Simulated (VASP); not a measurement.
# GaN (P6_3mc) in VASP: settings compared, part 2 of 2

VASP 6.6.1. The steps go on from the part before.

### 3 Band structure, TB-mBJ

POSCAR reads:

```
GaN                                     
1.0
    3.1802978586     -0.0000000000      0.0000000000
   -1.5901489244      2.7542187319      0.0000000000
    0.0000000000      0.0000000000      5.1828396007
  Ga              N             
     2     2
Direct
     0.3333333300000021    0.6666666699999979    0.9991995066389726
     0.6666666699999979    0.3333333300000021    0.4991995066389726
     0.3333333300000021    0.6666666699999979    0.3758004933610274
     0.6666666699999979    0.3333333300000021    0.8758004933610274
```

INCAR.step1 reads:

```
PREC = Accurate
ENCUT = 520
EDIFF = 1E-5
ISMEAR = 0
SIGMA = 0.03
LREAL = F
LASPH = T
NELM = 80
ALGO = Normal
ISIF = 2
LWAVE = T
LCHARG = F
NBANDS = 26
GGA = PE
```

INCAR.step2 reads:

```
PREC = Accurate
ENCUT = 520
EDIFF = 1E-6
ISMEAR = 0
SIGMA = 0.03
LREAL = F
LASPH = T
NELM = 80
ALGO = Normal
ISIF = 2
LWAVE = F
LCHARG = F
METAGGA = MBJ
NBANDS = 26
ISTART = 1
```

KPOINTS reads:

```
regular mesh
0
Gamma
  12 12 5
```

KPOINTS_OPT is that of step 2.

Potentials or basis: VASP PAW PBE potentials, release 64 (Ga_d, N).

Launch:

```bash
$ cat potpaw_PBE.64/Ga_d/POTCAR potpaw_PBE.64/N/POTCAR > POTCAR
$ cp INCAR.step1 INCAR
$ mpirun -np 1 vasp_std > vasp.out
$ cp INCAR.step2 INCAR
$ mpirun -np 1 vasp_std > vasp.out
```

OUTCAR:

```text
PREC = Accurate
   ENCUT = 520
   EDIFF = 1E-6
   ISMEAR = 0
   LREAL = F
   LASPH = T
   NELM = 80
   ISIF = 2
   METAGGA = MBJ
   ISTART = 1

 ion  position               nearest neighbor table
   1  0.333  0.667  0.999-   4 1.94   4 1.94   4 1.94   3 1.95
   2  0.667  0.333  0.499-   3 1.94   3 1.94   3 1.94   4 1.95
   3  0.333  0.667  0.376-   2 1.94   2 1.94   2 1.94   1 1.95
   4  0.667  0.333  0.876-   1 1.94   1 1.94   1 1.94   2 1.95

  LATTYP: Found a hexagonal cell.
 ALAT       =     3.1802978586
 C/A-ratio  =     1.6296711287

  Lattice vectors:

 A1 = (   3.1802978586,   0.0000000000,   0.0000000000)
 A2 = (  -1.5901489244,   2.7542187319,   0.0000000000)
 A3 = (   0.0000000000,   0.0000000000,   5.1828396007)

Analysis of symmetry for initial positions (statically):
=====================================================================
 Subroutine PRICEL returns:
 Original cell was already a primitive cell.

 Routine SETGRP: Setting up the symmetry group for a
 hexagonal supercell.

 Subroutine GETGRP returns: Found 12 space group operations
 (whereof  6 operations were pure point group operations)
 out of a pool of 24 trial point group operations.

The static configuration has the point symmetry C_3v.
 The point group associated with its full space group is C_6v.

Analysis of symmetry for dynamics (positions and initial velocities):
=====================================================================
 Subroutine PRICEL returns:
 Original cell was already a primitive cell.

 Routine SETGRP: Setting up the symmetry group for a
 hexagonal supercell.

 Subroutine GETGRP returns: Found 12 space group operations
 (whereof  6 operations were pure point group operations)
 out of a pool of 24 trial point group operations.

The dynamic configuration has the point symmetry C_3v.
 The point group associated with its full space group is C_6v.

 Subroutine INISYM returns: Found 12 space group operations
 (whereof  6 operations are pure point group operations),
 and found     1 'primitive' translations

----------------------------------------------------------------------------------------

                                     Primitive cell

  volume of cell :      45.3977

  direct lattice vectors                    reciprocal lattice vectors
     3.180297859  0.000000000  0.000000000     0.314435957  0.181539684  0.000000000
    -1.590148924  2.754218732  0.000000000     0.000000000  0.363079369  0.000000000
     0.000000000  0.000000000  5.182839601     0.000000000  0.000000000  0.192944424

  length of vectors
     3.180297859  3.180297852  5.182839601     0.363079368  0.363079369  0.192944424

  position of ions in fractional coordinates (direct lattice)
     0.333333330  0.666666670  0.999199507
     0.666666670  0.333333330  0.499199507
     0.333333330  0.666666670  0.375800493
     0.666666670  0.333333330  0.875800493

  ion indices of the primitive-cell ions
   primitive index   ion index
                 1           1
                 2           2
                 3           3
                 4           4

----------------------------------------------------------------------------------------

 KPOINTS: regular mesh

Automatic generation of k-mesh.
 Grid dimensions read from file:
 generate k-points for:   12   12    5

 Generating k-lattice:

  Cartesian coordinates                     Fractional coordinates (reciprocal lattice)
     0.026202996  0.015128307  0.000000000     0.083333333  0.000000000  0.000000000
     0.000000000  0.030256614  0.000000000     0.000000000  0.083333333  0.000000000
     0.000000000  0.000000000  0.038588885     0.000000000  0.000000000  0.200000000

  Length of vectors
     0.030256614  0.030256614  0.038588885

  Shift w.r.t. Gamma in fractional coordinates (k-lattice)
     0.000000000  0.000000000  0.000000000

 Subroutine IBZKPT returns following result:
 ===========================================

 Found     57 irreducible k-points:

 Following reciprocal coordinates:
            Coordinates               Weight
  0.000000  0.000000  0.000000      1.000000
  0.083333 -0.000000  0.000000      6.000000
  0.166667  0.000000  0.000000      6.000000
  0.250000 -0.000000  0.000000      6.000000
  0.333333 -0.000000  0.000000      6.000000
  0.416667  0.000000  0.000000      6.000000
[... 16 lines left out ...]
  0.250000 -0.000000  0.200000     12.000000
  0.333333 -0.000000  0.200000     12.000000
 [... further k-points ...]
   k-points           NKPTS =     57   k-points in BZ     NKDIM =     57   number of bands    NBANDS=     26
   number of dos      NEDOS =    301   number of ions     NIONS =      4
   total plane-waves  NPLWV =  23040
   dimension x,y,z NGX =    24 NGY =   24 NGZ =   40
   dimension x,y,z NGXF=    48 NGYF=   48 NGZF=   80
   ions per type =               2   2
   NGX,Y,Z   is equivalent  to a cutoff of  12.55, 12.55, 12.83 a.u.
   NGXF,Y,Z  is equivalent  to a cutoff of  25.09, 25.09, 25.66 a.u.
 SYSTEM =  unknown system
   PREC   = accura    normal or accurate (medium, high low for compatibility)
   ISTART =      1    job   : 0-new  1-cont  2-samecut
   ICHARG =      0    charge: 1-file 2-atom 10-const
   ISPIN  =      1    spin polarized calculation?
   LNONCOLLINEAR =      F non collinear calculations
   LSORBIT =      F    spin-orbit coupling
   LASPH  =      T    aspherical Exc in radial PAW
   ENCUT  =  520.0 eV  38.22 Ry    6.18 a.u.   5.91  5.91  9.64*2*pi/ulx,y,z
   NELM   =     80;   NELMIN=  2; NELMDL=  0     # of ELM steps
   EDIFF  = 0.1E-05   stopping-criterion for ELM
   LREAL  =      F    real-space projection
[... 7 lines left out ...]
   TEBEG  =    0.0;   TEEND  =   0.0 temperature during run
   PSTRESS=    0.0 pullay stress
   NELECT =      36.0000    total number of electrons
   NUPDOWN=      -1.0000    fix difference up-down
   EMIN   =  10.00;   EMAX   =-10.00  energy-range for DOS
   EFERMI =   0.00;   METHOD = LEGACY
   ISMEAR =     0;   SIGMA  =   0.03  broadening in eV -4-tet -1-fermi 0-gaus
   EFERMI_NEDOS =   21; number of points for ismear=-14 and -15
   IALGO  =     38    algorithm
   IMIX   =      4    mixing-type and parameters
     AMIX     =   0.40;   BMIX     =  1.00
     AMIX_MAG =   1.60;   BMIX_MAG =  1.00
  volume/ion in A,a.u.               =      11.35        76.59
  Fermi-wavevector in a.u.,A,eV,Ry     =   1.515297  2.863495 31.240663  2.296124
  Thomas-Fermi vector in A             =   2.624839
   LORBIT       =      0    0 simple, 1 ext, 2 COOP (PROOUT), +10 PAW based schemes
   METAGGA = MBJ    functional components
   LHFCALC =     F    Hartree Fock is set to
   AEXX    =    0.0000 exact exchange contribution
   IVDW    =     0    specifies the selected vdW correction
   LEPSILON=     F    determine dielectric tensor
   LRPA    =     F    only Hartree local field effects (RPA)
 non-spin polarized calculation
 Gauss-broadening in eV      SIGMA  =   0.03
  energy-cutoff  :      520.00
  volume of cell :       45.40
 maximum number of plane-waves:      1244
 NGX is ok and might be reduce to    24
   NGX = 11   NGY = 11   NGZ = 19

 number of electron      35.9999996 magnetization

 Free energy of the ion-electron system (eV)
  ---------------------------------------------------
  ext. energy  EPLUGINS =         0.00000000
  ---------------------------------------------------
  free energy    TOTEN  =       213.06197204 eV

  energy without entropy =      213.06197204  energy(sigma->0) =      213.06197204

 E-fermi :   6.0313     XC(G=0): -12.7117

 val. band max:        5.8194551743   @ k =   0.0000   0.0000   0.0000
 cond. band min:       8.9457352458   @ k =   0.0000   0.0000   0.0000
 fundamental gap:      3.1262800715
 Fermi energy:         6.0312895458

 k-point     1 :       0.0000    0.0000    0.0000
  band No.  band energies     occupation
      1     -10.5738      2.00000
      2      -9.6776      2.00000
      3      -7.4036      2.00000
      4      -7.3922      2.00000
      5      -7.3922      2.00000
      6      -7.3193      2.00000
[... 18 lines left out ...]
     25      18.9545      0.00000
     26      18.9556      0.00000
[... 644 lines left out ...]
      4      -7.2913      2.00000
      5      -7.2153      2.00000
      6      -7.1915      2.00000
[... 18 lines left out ...]
     25      18.3514      0.00000
     26      20.5030      0.00000

 [... further k-points ...]
[... 5 lines left out ...]
  --------------------------------------------------------------------------------------
  -------------------------------------------------------------------------------------
  Total     -225.8004127   -225.8004118   -225.8386882     -0.0000004      0.0000000      0.0000000
  in kB    -7968.9540170  -7968.9539866  -7970.3048363     -0.0000142      0.0000000      0.0000000
  external PRESSURE =   -7969.4042800 kB  Pullay stress =       0.0000000 kB

 VOLUME and BASIS-vectors are now :
 -----------------------------------------------------------------------------
  energy-cutoff  :      520.00
  volume of cell :       45.40
      direct lattice vectors                 reciprocal lattice vectors
     3.180297859  0.000000000  0.000000000     0.314435957  0.181539684  0.000000000
    -1.590148924  2.754218732  0.000000000     0.000000000  0.363079369  0.000000000
     0.000000000  0.000000000  5.182839601     0.000000000  0.000000000  0.192944424

 POSITION                                       TOTAL-FORCE (eV/Angst)
 -----------------------------------------------------------------------------------
     -0.00000      1.83615      5.17869        -0.000000      0.000000      0.058354
      1.59015      0.91807      2.58727         0.000000      0.000000      0.058354
     -0.00000      1.83615      1.94771        -0.000000      0.000000     -0.058354
      1.59015      0.91807      4.53913        -0.000000      0.000000     -0.058354
 -----------------------------------------------------------------------------------
    total drift:                               -0.000011      0.000004      0.343051

  FREE ENERGIE OF THE ION-ELECTRON SYSTEM (eV)
  ---------------------------------------------------
  free  energy   TOTEN  =       213.0619720417 eV

  energy  without entropy=      213.0619720417  energy(sigma->0) =      213.06197204
```

It took 9.2 min on 1 thread of Intel Xeon Platinum 8488C (Sapphire Rapids), shared host; peak memory 0.23 GiB.

What came out:

| Property | Result |
| --- | --- |
| Band gap on the k mesh | 3.13 eV, direct |
| Band gap along the path | 3.13 eV, direct |

Levels at the corners of the path, in eV from the valence-band top:
```tsv
point	band 15	band 16	band 17	band 18	band 19	band 20	band 21	band 22
Γ	-0.96	-0.03	0.00	0.00	3.13	5.72	10.66	11.39
M	-3.87	-2.57	-1.97	-0.94	6.52	6.86	7.33	10.12
M	-3.87	-2.57	-1.97	-0.94	6.52	6.86	7.33	10.12
K	-4.85	-2.74	-2.74	-2.51	6.52	9.25	9.25	9.77
K	-4.85	-2.74	-2.74	-2.51	6.52	9.25	9.25	9.77
Γ	-0.96	-0.03	0.00	0.00	3.13	5.72	10.66	11.39
Γ	-0.96	-0.03	0.00	0.00	3.13	5.72	10.66	11.39
A	-0.49	-0.49	-0.49	-0.49	5.50	5.50	9.89	9.89
A	-0.49	-0.49	-0.49	-0.49	5.50	5.50	9.89	9.89
L	-1.81	-1.81	-1.77	-1.77	5.77	5.77	9.21	9.21
L	-1.81	-1.81	-1.77	-1.77	5.77	5.77	9.21	9.21
H	-3.83	-3.83	-1.40	-1.40	7.79	7.79	8.62	8.62
H	-3.83	-3.83	-1.40	-1.40	7.79	7.79	8.62	8.62
A	-0.49	-0.49	-0.49	-0.49	5.50	5.50	9.89	9.89
L	-1.81	-1.81	-1.77	-1.77	5.77	5.77	9.21	9.21
M	-3.87	-2.57	-1.97	-0.94	6.52	6.86	7.33	10.12
K	-4.85	-2.74	-2.74	-2.51	6.52	9.25	9.25	9.77
H	-3.83	-3.83	-1.40	-1.40	7.79	7.79	8.62	8.62
```

Caveat: the PAW data sets were made with another functional, which shifts forces and pressure a little.

### 4 Band structure, LDA

INCAR reads:

```
PREC = Accurate
ENCUT = 520
EDIFF = 1E-6
ISMEAR = 0
SIGMA = 0.03
LREAL = F
LASPH = T
NELM = 80
ALGO = Normal
ISIF = 2
LWAVE = F
LCHARG = F
GGA = CA
NBANDS = 26
```

KPOINTS is that of step 3.

POSCAR is that of step 3.

KPOINTS_OPT is that of step 3.

Potentials or basis: VASP PAW LDA potentials, release 64 (Ga_d, N).

Launch:

```bash
$ cat potpaw_LDA.64/Ga_d/POTCAR potpaw_LDA.64/N/POTCAR > POTCAR
$ mpirun -np 1 vasp_std > vasp.out
```

It took 2.7 min on 1 thread of Intel Xeon Platinum 8488C (Sapphire Rapids), shared host; peak memory 0.22 GiB.

It converged, with:

| Property | Result |
| --- | --- |
| Free energy | -27.8990 eV |
| Pressure | -4.1 GPa |
| Largest force | 0.004 eV/Å |
| Band gap on the k mesh | 1.97 eV, direct |
| Band gap along the path | 1.97 eV, direct |

Forces on the atoms (eV/Å):
```
Ga   0.000  0.000  0.004
Ga   0.000  0.000  0.004
N    0.000  0.000 -0.004
N    0.000  0.000 -0.004
```

Levels at the corners of the path, in eV from the valence-band top:
| point | band 15 | band 16 | band 17 | band 18 | band 19 | band 20 | band 21 | band 22 |
| --- | --- | --- | --- | --- | --- | --- | --- | --- |
| Γ | -1.05 | -0.05 | 0.00 | 0.00 | 1.97 | 4.20 | 9.07 | 9.75 |
| M | -4.28 | -2.79 | -2.26 | -1.02 | 4.93 | 5.52 | 5.92 | 8.50 |
| M | -4.28 | -2.79 | -2.26 | -1.02 | 4.93 | 5.52 | 5.92 | 8.50 |
| K | -5.39 | -3.04 | -3.04 | -2.78 | 4.99 | 7.73 | 7.73 | 8.30 |
| K | -5.39 | -3.04 | -3.04 | -2.78 | 4.99 | 7.73 | 7.73 | 8.30 |
| Γ | -1.05 | -0.05 | 0.00 | 0.00 | 1.97 | 4.20 | 9.07 | 9.75 |
| Γ | -1.05 | -0.05 | 0.00 | 0.00 | 1.97 | 4.20 | 9.07 | 9.75 |
| A | -0.54 | -0.54 | -0.54 | -0.54 | 4.23 | 4.23 | 8.33 | 8.33 |
| A | -0.54 | -0.54 | -0.54 | -0.54 | 4.23 | 4.23 | 8.33 | 8.33 |
| L | -1.98 | -1.98 | -1.93 | -1.93 | 4.31 | 4.31 | 7.64 | 7.64 |
| L | -1.98 | -1.98 | -1.93 | -1.93 | 4.31 | 4.31 | 7.64 | 7.64 |
| H | -4.28 | -4.28 | -1.51 | -1.51 | 6.33 | 6.33 | 7.19 | 7.19 |
| H | -4.28 | -4.28 | -1.51 | -1.51 | 6.33 | 6.33 | 7.19 | 7.19 |
| A | -0.54 | -0.54 | -0.54 | -0.54 | 4.23 | 4.23 | 8.33 | 8.33 |
| L | -1.98 | -1.98 | -1.93 | -1.93 | 4.31 | 4.31 | 7.64 | 7.64 |
| M | -4.28 | -2.79 | -2.26 | -1.02 | 4.93 | 5.52 | 5.92 | 8.50 |
| K | -5.39 | -3.04 | -3.04 | -2.78 | 4.99 | 7.73 | 7.73 | 8.30 |
| H | -4.28 | -4.28 | -1.51 | -1.51 | 6.33 | 6.33 | 7.19 | 7.19 |

### 5 Summary

| level | potentials or basis | gap on the mesh (eV) | pressure (GPa) |
| --- | --- | --- | --- |
| r2SCAN | VASP PAW PBE potentials, release 64 (Ga_d, N) | 2.35 | 1.5 |
| TB-mBJ | VASP PAW PBE potentials, release 64 (Ga_d, N) | 3.13 | - |
| LDA | VASP PAW LDA potentials, release 64 (Ga_d, N) | 1.97 | -4.1 |

Alike in all rows: task band structure; no spin polarisation; cell as given; k mesh 12 × 12 × 5; cutoff (eV) 520; smearing gaussian 0.03 eV.

Caveats: the PAW data sets were made with another functional, which shifts forces and pressure a little (some runs).

Absolute energies hang on the potentials; compare differences alone.

### 6 How close it comes

Step 2. Against the measured gap of GaN, 3.503 eV (direct; quoted in “Studying electronic properties in GaN without electrical contacts using γ-γ vs e−-γ Perturbed Angular Correlations”, 2019, pmc:6823545), the calculated 2.35 eV is off by -1.15 eV. Spin-orbit coupling on Ga is left out. The value is that of r2SCAN, without temperature or zero-point motion. The cell is a database's relaxed one, not the measured one, which moves gaps too.

Step 3. Measured gap of GaN: 3.503 eV (direct; quoted in “Studying electronic properties in GaN without electrical contacts using γ-γ vs e−-γ Perturbed Angular Correlations”, 2019, pmc:6823545). This calculation gives 3.13 eV (-0.38 eV). Spin-orbit coupling on Ga is left out. The value is that of TB-mBJ, without temperature or zero-point motion. The cell is a database's relaxed one, not the measured one, which moves gaps too.

Step 4. A measured gap of GaN is 3.503 eV (direct; quoted in “Studying electronic properties in GaN without electrical contacts using γ-γ vs e−-γ Perturbed Angular Correlations”, 2019, pmc:6823545); the calculated 1.97 eV misses it by -1.54 eV. Spin-orbit coupling on Ga is left out. The value is that of LDA, without temperature or zero-point motion. Semilocal functionals fall short of measured gaps as a rule. The cell is a database's relaxed one, not the measured one, which moves gaps too.
